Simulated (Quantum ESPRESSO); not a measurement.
# CSO (Cm) in Quantum ESPRESSO: a series of runs

The runs below take CSO through single point, with PBE, PBE0.

Program: Quantum ESPRESSO 7.5. These are calculated values, not measurements. Logs are shortened: lines on timing, memory, paths and dates and some standing lists are left out, and cuts for length are marked.

### Step 1. The structure

It takes space group Cm (No. 8, monoclinic). The conventional cell has a = 5.201 Å, b = 7.256 Å, c = 4.245 Å, α = 90.00°, β = 102.67°, γ = 90.00°. S (site symmetry m) is surrounded by 1 C at 1.56 Å. O (site symmetry m) has 1 C at 1.18 Å as nearest neighbours. C (site symmetry m) has 1 O at 1.18 Å as nearest neighbours.

The cell comes from a database or a generator and needn't be the stable form of this composition.

### Step 2. Single point, PBE

File pw.in:

```
&CONTROL
  calculation = 'scf'
  prefix = 'pwscf'
  outdir = './tmp'
  pseudo_dir = './pseudo'
  tprnfor = .true.
  tstress = .true.
  disk_io = 'nowf'
/
&SYSTEM
  ibrav = 0
  nat = 3
  ntyp = 3
  ecutwfc = 88
  nbnd = 14
  occupations = 'smearing'
  smearing = 'fd'
  degauss = 0.00367493
/
&ELECTRONS
  conv_thr = 6d-10
  electron_maxstep = 120
  mixing_beta = 0.5
/
ATOMIC_SPECIES
S     32.0600 S_ONCV_PBE-1.2.upf
O     15.9990 O_ONCV_PBE-1.2.upf
C     12.0110 C_ONCV_PBE-1.2.upf
CELL_PARAMETERS angstrom
   2.6007160000   -3.6278610000    0.0000000000
   2.6007160000    3.6278610000    0.0000000000
  -0.9309900000    0.0000000000    4.1416230000
ATOMIC_POSITIONS crystal
S      0.3116820000    0.3116820000    0.9985050000
O      0.7837420000    0.7837420000    0.4364290000
C      0.5803870000    0.5803870000    0.2483450000
K_POINTS automatic
4 4 4 0 0 0
```

Potentials or basis: SG15 PBE 1.2.

Launch:

```console
$ OMP_NUM_THREADS=1 mpirun -n 4 pw.x -nk 2 -in pw.in > pw.out
```

pw.out:

```text
This program is part of the open-source Quantum ESPRESSO suite
     for quantum simulation of materials; please cite
[... 12 lines left out ...]
     --------------------
     sticks:   dense  smooth     PW     G-vecs:    dense   smooth      PW
     Min         944     944    278                29401    29401    4744
     Max         945     945    279                29404    29404    4747
     Sum        1889    1889    557                58805    58805    9491

     Using Slab Decomposition

     bravais-lattice index     =            0
     lattice parameter (alat)  =       8.4353  a.u.
     unit-cell volume          =     527.4007 (a.u.)^3
     number of atoms/cell      =            3
     number of atomic types    =            3
     number of electrons       =        16.00
     number of Kohn-Sham states=           14
     kinetic-energy cutoff     =      88.0000  Ry
     charge density cutoff     =     352.0000  Ry
     scf convergence threshold =      6.0E-10
     mixing beta               =       0.5000
     number of iterations used =            8  plain     mixing
     Exchange-correlation= PBE
                           (   1   4   3   4   0   0   0)

     celldm(1)=   8.435272  celldm(2)=   0.000000  celldm(3)=   0.000000
     celldm(4)=   0.000000  celldm(5)=   0.000000  celldm(6)=   0.000000

     crystal axes: (cart. coord. in units of alat)
               a(1) = (   0.582630  -0.812738   0.000000 )
               a(2) = (   0.582630   0.812738   0.000000 )
               a(3) = (  -0.208567   0.000000   0.927834 )

     reciprocal axes: (cart. coord. in units 2 pi/alat)
               b(1) = (  0.858178 -0.615205  0.192909 )
               b(2) = (  0.858178  0.615205  0.192909 )
               b(3) = ( -0.000000  0.000000  1.077779 )

     PseudoPot. # 1 for S  read from file:
     S_ONCV_PBE-1.2.upf
     Pseudo is Norm-conserving, Zval =  6.0
     Generated using ONCVPSP code by D. R. Hamann
     Using radial grid of  602 points,  4 beta functions with:
                l(1) =   0
                l(2) =   0
                l(3) =   1
                l(4) =   1

     PseudoPot. # 2 for O  read from file:
     O_ONCV_PBE-1.2.upf
     Pseudo is Norm-conserving, Zval =  6.0
     Generated using ONCVPSP code by D. R. Hamann
     Using radial grid of  602 points,  4 beta functions with:
                l(1) =   0
                l(2) =   0
                l(3) =   1
                l(4) =   1

     PseudoPot. # 3 for C  read from file:
     C_ONCV_PBE-1.2.upf
     Pseudo is Norm-conserving, Zval =  4.0
     Generated using ONCVPSP code by D. R. Hamann
     Using radial grid of  602 points,  4 beta functions with:
                l(1) =   0
                l(2) =   0
                l(3) =   1
                l(4) =   1

     atomic species   valence    mass     pseudopotential
     S                 6.00    32.06000     S ( 1.00)
     O                 6.00    15.99900     O ( 1.00)
     C                 4.00    12.01100     C ( 1.00)

      2 Sym. Ops. (no inversion) found

   Cartesian axes

     site n.     atom                  positions (alat units)
         1        S      tau(   1) = (   0.1549356   0.0000000   0.9264470  )
         2        O      tau(   2) = (   0.8222384   0.0000000   0.4049337  )
         3        C      tau(   3) = (   0.6245050  -0.0000000   0.2304230  )

     number of k points=    24  Fermi-Dirac smearing, width (Ry)=  0.0037
                       cart. coord. in units 2pi/alat
        k(    1) = (   0.0000000   0.0000000   0.0000000), wk =   0.0312500
        k(    2) = (   0.0000000   0.0000000   0.2694447), wk =   0.0625000
        k(    3) = (   0.0000000   0.0000000  -0.5388895), wk =   0.0312500
        k(    4) = (   0.2145445   0.1538012   0.0482272), wk =   0.1250000
        k(    5) = (   0.2145445   0.1538012   0.3176719), wk =   0.1250000
        k(    6) = (   0.2145445   0.1538012  -0.4906623), wk =   0.1250000
[... 16 lines left out ...]
        k(   23) = (  -0.8581779   0.0000000   0.0765360), wk =   0.0625000
        k(   24) = (  -0.8581779   0.0000000  -0.7317981), wk =   0.0312500

     Dense  grid:    58805 G-vectors     FFT dimensions: (  54,  54,  48)

     Initial potential from superposition of free atoms

     starting charge      15.9817, renormalised to      16.0000
     Starting wfcs are random

     Self-consistent Calculation

     iteration #  1     ecut=    88.00 Ry     beta= 0.50
     Davidson diagonalization with overlap
     ethr =  1.00E-02,  avg # of iterations = 10.0

     total energy              =     -63.68253087 Ry
     estimated scf accuracy    <       0.28294385 Ry
[... 57 lines left out ...]
     iteration # 10     ecut=    88.00 Ry     beta= 0.50
     Davidson diagonalization with overlap
     ethr =  1.56E-11,  avg # of iterations =  2.0

     End of self-consistent calculation

          k = 0.0000 0.0000 0.0000 (  7373 PWs)   bands (ev):

   -22.9829 -15.2442  -8.3679  -6.0474  -5.9797  -5.8997  -2.0719  -1.9621
     3.0727   3.0820   3.7270   6.5853   9.3951  10.0253
[... 33 lines left out ...]
   -22.9761 -15.2531  -7.8745  -6.6343  -6.1510  -6.0220  -2.2943  -1.8974
     3.2175   3.5637   6.0925   6.6716   7.4344   8.3081

          k =-0.4291-0.3076 0.1730 (  7349 PWs)   bands (ev):

   -22.9727 -15.2220  -8.1347  -6.3971  -6.1739  -6.1072  -2.1771  -1.9254
     3.2301   3.3980   5.7198   6.6925   7.8468   8.7381

          k =-0.4291-0.3076-0.6353 (  7348 PWs)   bands (ev):
[... 26 lines left out ...]
   -22.9752 -15.2271  -8.1544  -6.3551  -6.2034  -6.0007  -2.1949  -1.9879
     3.1397   3.4311   5.6369   6.8757   8.0506   8.4618

          k =-0.2145-0.4614 0.2212 (  7353 PWs)   bands (ev):

   -22.9718 -15.1959  -8.3491  -6.3244  -6.1944  -5.9499  -2.0975  -2.0522
     3.1981   3.2129   5.3268   7.0257   8.0276   9.3521

          k =-0.2145-0.4614-0.5871 (  7360 PWs)   bands (ev):
[... 6 lines left out ...]
   -22.9710 -15.2197  -7.9222  -6.5303  -6.2481  -6.1776  -2.3011  -2.1258
     3.5304   3.6807   6.2372   6.8675   7.8139   8.5596

          k = 0.0000-0.3076 0.0000 (  7336 PWs)   bands (ev):

   -22.9786 -15.2227  -8.3663  -6.2395  -5.9992  -5.9050  -2.0851  -2.0513
     3.0737   3.1210   4.7593   6.5450   8.5352   9.9268

          k = 0.0000-0.3076 0.2694 (  7360 PWs)   bands (ev):

   -22.9741 -15.2164  -8.1895  -6.2781  -6.1740  -6.0579  -2.2505  -2.0895
     3.2768   3.4857   5.4121   6.5496   8.5488   8.7509

          k = 0.0000-0.3076-0.5389 (  7356 PWs)   bands (ev):

   -22.9696 -15.2100  -7.9506  -6.5976  -6.1719  -6.1583  -2.3946  -2.1337
     3.5027   3.8303   6.1404   6.7908   7.5971   8.8829

          k =-0.8582 0.0000-0.1929 (  7312 PWs)   bands (ev):

   -22.9743 -15.2007  -8.3592  -6.4209  -6.0237  -5.9290  -2.1057  -2.0743
     3.0461   3.3190   5.1737   7.2817   8.0223   9.9077

          k =-0.8582 0.0000 0.0765 (  7341 PWs)   bands (ev):

   -22.9701 -15.1936  -8.1910  -6.3567  -6.2183  -6.1109  -2.2541  -2.2252
     3.4554   3.5023   5.5967   7.5765   7.6210   9.8858

          k =-0.8582 0.0000-0.7318 (  7358 PWs)   bands (ev):

   -22.9659 -15.1865  -7.9708  -6.5249  -6.2891  -6.2244  -2.4159  -2.3463
     3.7014   3.8595   5.8927   7.2066   8.2728   9.7212

     the Fermi energy is    -0.1023 ev

!    total energy              =     -63.77239691 Ry
     estimated scf accuracy    <          4.6E-11 Ry
     smearing contrib. (-TS)   =      -0.00000000 Ry
     internal energy E=F+TS    =     -63.77239691 Ry

     The total energy is F=E-TS. E is the sum of the following terms:
     one-electron contribution =     -44.56136256 Ry
     hartree contribution      =      26.76770640 Ry
     xc contribution           =     -14.75046944 Ry
     ewald contribution        =     -31.22827131 Ry

     convergence has been achieved in  10 iterations

     Forces acting on atoms (cartesian axes, Ry/au):

     atom    1 type  1   force =    -0.00826003   -0.00000000   -0.00684084
     atom    2 type  2   force =    -0.02514362    0.00000000   -0.02258569
     atom    3 type  3   force =     0.03340365   -0.00000000    0.02942653

     Total force =     0.056913     Total SCF correction =     0.000008

     Computing stress (Cartesian axis) and pressure

          total   stress  (Ry/bohr**3)                   (kbar)     P=       -0.93
  -0.00001118  -0.00000000  -0.00004105           -1.64       -0.00       -6.04
   0.00000000   0.00000393   0.00000000            0.00        0.58        0.00
  -0.00004105  -0.00000000  -0.00001172           -6.04       -0.00       -1.72

=------------------------------------------------------------------------------=
   JOB DONE.
=------------------------------------------------------------------------------=
```

Run time: 5.2 s. Hardware: 4 MPI ranks of AMD EPYC 9R45 (Zen 5), shared host; peak memory 0.32 GiB.

What came out:

- Free energy: -867.6677 eV
- Pressure: -0.1 GPa
- Largest force: 1.145 eV/Å
- Band gap on the k mesh: 4.94 eV, indirect (least direct gap 5.03 eV)

Forces on the atoms (eV/Å):
```
S   -0.212  0.000 -0.176
O   -0.646  0.000 -0.581
C    0.859  0.000  0.757
```

Levels at points of the mesh, in eV from the valence-band top:
```csv
k point,band 4,band 5,band 6,band 7,band 8,band 9,band 10,band 11,band 12,band 13
"(0.00, 0.00, 0.00)",-4.15,-4.08,-4.00,-0.17,-0.06,4.97,4.98,5.62,8.48,11.29
"(0.00, 0.00, -0.50)",-4.77,-4.21,-4.13,-0.50,-0.02,5.20,5.64,7.94,8.52,9.30
"(0.00, -0.50, 0.00)",-4.74,-4.25,-4.12,-0.40,0.00,5.11,5.46,7.99,8.57,9.33
"(0.00, -0.50, -0.50)",-4.56,-4.23,-4.11,-0.16,-0.06,5.00,5.26,7.15,8.66,10.73
"(-0.50, -0.50, 0.00)",-4.52,-4.13,-4.03,-0.21,-0.18,4.94,5.22,7.07,9.18,9.92
"(-0.50, -0.50, -0.50)",-4.63,-4.39,-4.33,-0.52,-0.45,5.60,5.76,7.79,9.10,10.17
```

Caveat: forces of over 1 eV/Å show positions far from the minimum, so gaps and moduli don't describe the material at rest. A k mesh can miss the band edges.

(Part 1 of 2 ends here.)
